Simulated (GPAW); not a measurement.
Runs of GPAW 26.7.0 on YSb. It takes space group Fm-3m (No. 225, cubic). The conventional cell has a = 6.190 Å, b = 6.190 Å, c = 6.190 Å, α = 90.00°, β = 90.00°, γ = 90.00°. Sb (site symmetry m-3m) has 6 Y at 3.10 Å as nearest neighbours. Y (site symmetry m-3m) has 6 Sb at 3.10 Å as nearest neighbours. 

```csv
task,level,potentials or basis,spin,cell,k mesh,cutoff (eV),smearing,convergence,supercell,supercell k mesh,displacement,relaxed first,grid spacing,gap on the mesh (eV),pressure (GPa)
phonons,LDA,"the program's PAW data sets (release 1.2.1) made for this functional, fd",off,atoms relaxed,8 × 8 × 8,-,fermi-dirac 0.05 eV,density=1e-06 eigenstates=1e-09,1 × 1 × 1,8 × 8 × 8,0.01,ions,0.16 Å,none,-
band structure,PBEsol,"PAW data sets generated in the run's folder for this functional, pw","SOC, no magnetisation",as given,8 × 8 × 8,600,fermi-dirac 0.05 eV,-,-,-,-,-,-,-,(a)
one-shot levels on a semilocal density,LDA,"the program's PAW data sets (release 1.2.1) made for this functional, pw",off,as given,5 × 5 × 5,500,fermi-dirac 0.05 eV,-,-,-,-,-,-,none,-4.4
single point,LDA,"the program's PAW data sets (release 1.2.1) made for this functional, pw",off,as given,8 × 8 × 8,600,gaussian 0.01 eV,-,-,-,-,-,-,none,-4.1
band structure,BLYP,"PAW data sets generated in the run's folder for this functional, pw",off,as given,8 × 8 × 8,600,fermi-dirac 0.05 eV,-,-,-,-,-,-,-,3.2
```

Estimate the missing entries.

(a) -2.3.

Caveats: spin-orbit coupling was added after a scalar SCF, so levels and gaps hold it while energy, forces, pressure and moments don't (some runs); this program's spin-orbit splittings come out too wide for heavy elements (some runs); the cutoff is short for stress and forces, so pressures can be off by a GPa or more (some runs); one-shot exact exchange on a metal's smeared states is rough (some runs).

A k mesh can miss the band edges, and the runs leave out spin-orbit coupling on Sb, Y.

A gap of «none» marks a metal or a gap under the smearing width.

Not every run made on this cell is shown here.

Cost: 5 timed runs behind this took 22 s to 20 min of wall time each (median 57 s), on one thread of various Arm Neoverse and Intel Xeon processors. Of these: LDA single point (2 atoms), 22 s; PBEsol band structure (2 atoms), 30 s; BLYP band structure (2 atoms), 57 s; LDA phonon run, 13 min. The times give a sense of scale, and aren't a controlled comparison. The hosts were shared, so the times are rough.
